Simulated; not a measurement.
# NiHg: moment against volume, part 2 of 2

Aim: scale the cell of NiHg and follow its moments, with and without spin polarisation. The runs shown use LAPW and crystal datasets. Companion runs by PAW are cited. Its runs: free moments (LAPW); volume scaled by 0.66 (LAPW); volume scaled by 0.8 (LAPW and crystal datasets); volume scaled by 0.86 (LAPW); volume scaled by 0.92 (LAPW and crystal datasets); volume scaled by 1.1 (LAPW); volume scaled by 1.1, no spin polarisation (LAPW).

DFT r²SCAN; a database cell (COD). «Crystal datasets» are all-electron PAW datasets made for this crystal. Earlier steps stand in the parts before.

## (8) Volume scaled by 0.92, crystal datasets

input.yaml reads:

```yaml
crystal:
  lattice:
    - [2.9021959312, 0.0, 0.0]
    - [0.0, 2.9021959312, 0.0]
    - [0.0, 0.0, 3.0539289143]
  atoms:
    - { symbol: Ni, position: [0.5, 0.5, 0.5], spin: 1.5 }
    - { symbol: Hg, position: [0.0, 0.0, 0.0] }
magnetization:
  spin_polarized: true
kpoints:
  mp_grid: { grid: [13, 13, 12] }
scf:
  occupations: { method: fermi_dirac, width: 0.1 }
  lower_state_search: "off"
hamiltonian:
  xc: r2scan
  pseudopotentials: { kind: all_electron, datasets: crystal }
output:
  forces: true
  stress: true
  eigenvalues: false
```

On the command line:

```
$ dft run input.yaml --threads 1 --pin off --max-ram 3072MiB --backend cpu --events-out ev --progress --plain --runs-dir out
```

Standard output, cut to the lines that bear on the results:

```text
settings of this run that can trade accuracy for cost: output.eigenvalues: false. Do not mix this run's numbers with those of runs without the same settings; the input reference describes each key
[...]
Pseudopotentials: kind: all_electron
Pseudopotential: Ni, paw, valence charge 18, recommended cutoff 320 eV (normal), Koelling and Harmon's equation, gaussian nucleus
Pseudopotential: Hg, paw, valence charge 20, recommended cutoff 320 eV (normal), Koelling and Harmon's equation, gaussian nucleus
Functional definition: r2SCAN
[...]
Crystal: 2 atoms, lattice volume = 25.722 Å³
Basis set: ecut = 320 eV, 337 PW (Γ), exchange–correlation on 72×72×72 points (27 copies of the dense FFT grid, shifted against one another)
Bands: 24, of which v1, the nominal top of the filled ones, is band 19 counted from 1 (18 counted from 0)
Symmetry: 16 space group operations
Space group: P4/mmm (ITA 123), of the structure as read, at distance tolerance 3.0e-5 Å
[...]
WARN: the starting moments were not kept: the SCF closed with an absolute magnetisation of 1.0e-4 μB, where they sum to 1.5 μB in size (1 site). That is at most 0.1 of that sum. Measured as dr2_m measures the in/out step, that magnetisation stands 4.8e-9 eV from none, at or under the [...]
Entropy (-TS):   -0.030170 eV (-15.085 meV/atom)
Past the cutoff: the bands carry plane waves up to 2.50 times it, of which those up to 1.5 times it add -0.001151 eV an atom, each by itself; the spheres take 0.001463 eV an atom off the energy for waves past 2.50 times it
Past the cutoffs: a stress includes 0.0115 GPa for waves and charges beyond them, in addition to the slope of what the spheres take
In the spheres:  the bands' charges fall short by 1.4e-6 e at most (sound up to 1e-3)
Fermi energy:    25.793752 eV
[...]
  The terms above E_closure are by the made datasets' own strengths, without shells solved beside the bands.
--- Forces (eV/Å), atoms counted from 1 ---
  atom   1  Ni     0.00000000     0.00000000     0.00000000
  atom   2  Hg    -0.00000000    -0.00000000     0.00000000
[...]
--- Stress (GPa, compression-positive) ---
       34.370225       0.000000       0.000000
        0.000000      34.370225       0.000000
        0.000000       0.000000      33.141530
  P = ⅓ Tr σ = 33.9607 GPa (339.607 kbar)
settings of this run that can trade accuracy for cost: output.eigenvalues: false. Do not mix this run's numbers with those of runs without the same settings; the input reference describes each key
```

Run time: 2.6 min. Hardware: 1 thread of Arm Neoverse V1, shared host; peak memory 1.3 GiB.

Read from it: total moment 0.00 μB; site moments Ni1 0.00, Hg2 0.00 μB; pressure 33.96 GPa.

## (9) Volume scaled by 1.1, LAPW

input.yaml reads:

```yaml
crystal:
  lattice:
    - [3.0803141782, 0.0, 0.0]
    - [0.0, 3.0803141782, 0.0]
    - [0.0, 0.0, 3.2413595625]
  atoms:
    - { symbol: Ni, position: [0.5, 0.5, 0.5], spin: 1.5 }
    - { symbol: Hg, position: [0.0, 0.0, 0.0] }
magnetization:
  spin_polarized: true
kpoints:
  mp_grid: { grid: [13, 13, 12] }
scf:
  occupations: { method: fermi_dirac, width: 0.1 }
  lower_state_search: "off"
hamiltonian:
  xc: r2scan
  pseudopotentials: { kind: all_electron, lapw: { basis_error: 0.001 } }
output:
  forces: true
  stress: true
  eigenvalues: false
  populations: true
```

On the command line:

```
$ dft run input.yaml --threads 1 --pin off --max-ram 3072MiB --backend cpu --events-out ev --progress --plain --runs-dir out
```

Standard output, cut to the lines that bear on the results:

```text
settings of this run that can trade accuracy for cost: output.eigenvalues: false. Do not mix this run's numbers with those of runs without the same settings; the input reference describes each key
Ni: projections on atomic orbitals take those of the free atom 1s2 2s2 2p6 3s2 3p6 3d8 4s2, of charge +0.00 (hamiltonian.pseudopotentials.projection_atoms)
Hg: projections on atomic orbitals take those of the free atom 1s2 2s2 2p6 3s2 3p6 3d10 4s2 4p6 4d10 4f14 5s2 5p6 5d10 6s2, of charge +0.00 (hamiltonian.pseudopotentials.projection_atoms)
LAPW: plane waves up to 8.407 Å⁻¹, error target 1.0e-3 eV per atom; small_component_spin mean_spin; Ni in spheres of 1.321 Å, 18 of its electrons in bands, Dirac shells []; Hg in spheres of 1.394 Å, 44 of its electrons in bands, Dirac shells []
[...]
[... 3 set-up lines as earlier in the session ...]
[...]
WARN: the starting moments were not kept: the SCF closed with an absolute magnetisation of 1.1e-5 μB, where they sum to 1.5 μB in size (1 site). That is at most 0.1 of that sum. Measured as dr2_m measures the in/out step, that magnetisation stands 2.3e-11 eV from none, at or under the [...]
Absolute magnetization: 0.0000 μB (∫|ρ↑−ρ↓|)
Spin contamination: 0.0000 ħ² per cell (⟨S²⟩ above its minimum at these occupations)
Per-site moments (μB) at R_I (Å): [(-1.0036052525919104e-5, 1.321079128455718), (3.5513338758619284e-7, 1.3938371597374255)]
Free energy (F): -575281.920875 eV
[...]
E sigma→0 (E₀):  -575281.901431 eV
Entropy (-TS):   -0.038888 eV (-19.444 meV/atom)
Fermi energy:    20.714659 eV
[...]
--- Forces (eV/Å), atoms counted from 1 ---
  atom   1  Ni    -0.00000000     0.00000000     0.00000000
  atom   2  Hg     0.00000000    -0.00000000     0.00000000
[...]
--- Stress (GPa, compression-positive) ---
       -2.538942       0.000000       0.000000
        0.000000      -2.538942       0.000000
        0.000000       0.000000      -2.834004
  P = ⅓ Tr σ = -2.6373 GPa (-26.373 kbar)
--- Löwdin populations: 2 sites ---
  site symbol       q [e]    m [muB]
     0     Ni     28.0603    -0.0000
     1     Hg     79.2985     0.0000
  spilling = 0.005937 (of n_electrons = 108.000000)
settings of this run that can trade accuracy for cost: output.eigenvalues: false. Do not mix this run's numbers with those of runs without the same settings; the input reference describes each key
```

It took 5.5 min on 1 thread of Arm Neoverse V1, shared host; peak memory 1.4 GiB.

Read from it: total moment 0.00 μB; site moments Ni1 0.00, Hg2 0.00 μB; pressure -2.64 GPa.

## (10) Volume scaled by 1.1, no spin polarisation, LAPW

Edit input.yaml of step 9 so:

```diff
@@ -6,6 +6,4 @@
   atoms:
-    - { symbol: Ni, position: [0.5, 0.5, 0.5], spin: 1.5 }
+    - { symbol: Ni, position: [0.5, 0.5, 0.5] }
     - { symbol: Hg, position: [0.0, 0.0, 0.0] }
-magnetization:
-  spin_polarized: true
 kpoints:
@@ -22,2 +20 @@
   eigenvalues: false
-  populations: true
```

On the command line:

```
$ dft run input.yaml --threads 1 --pin off --max-ram 3072MiB --backend cpu --events-out ev --progress --plain --runs-dir out
```

Standard output, cut to the lines that bear on the results:

```text
settings of this run that can trade accuracy for cost: output.eigenvalues: false. Do not mix this run's numbers with those of runs without the same settings; the input reference describes each key
LAPW: plane waves up to 8.407 Å⁻¹, error target 1.0e-3 eV per atom; small_component_spin mean_spin; Ni in spheres of 1.321 Å, 18 of its electrons in bands, Dirac shells []; Hg in spheres of 1.394 Å, 44 of its electrons in bands, Dirac shells []
[...]
[... 4 set-up lines as earlier in the session ...]
[...]
Crystal: 2 atoms, lattice volume = 30.755 Å³
Basis set: ecut = 269.2746643052674 eV, 305 PW (Γ), exchange–correlation at level 3
[...]
the basis was enlarged: its passes take 649.4 KiB over the memory plan, 1 of 1 planned eigensolver slots
[...]
SCF iter  11: F=-575281.920863 eV  HF=-575281.920863 eV  |F-HF|=2.21e-9  |Δ(HF+E_count)|=   1.26e-6  Δρ=1.06e-5  dr2=5.70e-8  dr2_τ=1.13e-8  ethr=4.31e-9  ⟨swp⟩=2.2  Hψ=21457  notcnv=0
[...]
SCF converged after 11 iterations
Free energy (F): -575281.920863 eV
[...]
E sigma→0 (E₀):  -575281.901419 eV
Entropy (-TS):   -0.038889 eV (-19.444 meV/atom)
Fermi energy:    20.714714 eV
[...]
--- Forces (eV/Å), atoms counted from 1 ---
  atom   1  Ni     0.00000000    -0.00000000     0.00000000
  atom   2  Hg    -0.00000000    -0.00000000     0.00000000
[...]
--- Stress (GPa, compression-positive) ---
       -2.538957       0.000000       0.000000
        0.000000      -2.538957       0.000000
        0.000000       0.000000      -2.834789
  P = ⅓ Tr σ = -2.6376 GPa (-26.376 kbar)
settings of this run that can trade accuracy for cost: output.eigenvalues: false. Do not mix this run's numbers with those of runs without the same settings; the input reference describes each key
```

Wall time 82 s (1 thread of Arm Neoverse V1, shared host); peak memory 0.85 GiB.

Read from it: pressure -2.64 GPa.

## (11) The series in one table

Rows by PAW come from runs of the same series that aren't printed here.

| method | volume × | start | largest site moment (μB) | total moment (μB) | pressure (GPa) | gain by magnetism (meV/atom) |
| --- | --- | --- | --- | --- | --- | --- |
| LAPW | 0.66 | moments | 0.00 | 0.00 | 248.6 | – |
| LAPW | 0.8 | moments | 0.00 | 0.00 | 92.2 | – |
| LAPW | 0.86 | moments | 0.00 | 0.00 | 57.8 | – |
| LAPW | 0.92 | moments | 0.00 | 0.00 | 33.9 | – |
| LAPW | 1 | moments | 0.00 | 0.00 | 12.9 | – |
| LAPW | 1.1 | no spin | – | – | -2.6 | – |
| LAPW | 1.1 | moments | 0.00 | 0.00 | -2.6 | 0.0 |
| PAW | 0.66 | no spin | – | – | 249.3 | – |
| PAW | 0.66 | moments | 0.00 | 0.00 | 249.3 | 0.0 |
| PAW | 0.66 | small moments | 0.00 | 0.00 | 249.3 | 0.0 |
| PAW | 0.74 | no spin | – | – | 142.5 | – |
| PAW | 0.74 | moments | 0.00 | 0.00 | 142.5 | 0.0 |
| PAW | 0.8 | no spin | – | – | 92.3 | – |
| PAW | 0.8 | moments | 0.00 | 0.00 | 92.3 | 0.0 |
| PAW | 0.86 | no spin | – | – | 57.8 | – |
| PAW | 0.86 | moments | 0.00 | 0.00 | 57.8 | 0.0 |
| PAW | 0.86 | small moments | 0.00 | 0.00 | 57.8 | 0.0 |
| PAW | 0.92 | no spin | – | – | 33.9 | – |
| PAW | 0.92 | moments | 0.00 | 0.00 | 33.9 | 0.0 |
| PAW | 0.96 | no spin | – | – | 22.1 | – |
| PAW | 0.96 | moments | 0.00 | 0.00 | 22.1 | 0.0 |
| PAW | 0.96 | small moments | 0.00 | 0.00 | 22.1 | 0.0 |
| PAW | 1 | no spin | – | – | 12.8 | – |
| PAW | 1 | moments | 0.00 | 0.00 | 12.8 | 0.0 |
| PAW | 1.04 | no spin | – | – | 5.5 | – |
| PAW | 1.04 | moments | 0.00 | 0.00 | 5.5 | 0.0 |
| PAW | 1.1 | no spin | – | – | -2.7 | – |
| PAW | 1.1 | moments | 0.00 | 0.00 | -2.7 | 0.0 |
| PAW | 1.25 | no spin | – | – | -13.7 | – |
| PAW | 1.25 | moments | 0.00 | 0.00 | -13.7 | 0.0 |
| crystal datasets | 0.8 | moments | 0.00 | 0.00 | 92.2 | – |
| crystal datasets | 0.92 | moments | 0.00 | 0.00 | 34.0 | – |

## (12) Results

The summary covers parts 1 to 2.

```
                  quantity    value
total moment at 0.66 (PAW)  0.00 μB
   total moment at 1 (PAW)  0.00 μB
total moment at 1.25 (PAW)  0.00 μB
```

By PAW the cell keeps no net moment at any of these volumes. Spin-orbit coupling is left out, though the cell holds Hg; in elements this heavy it can shift bands and gaps by tenths of an eV.
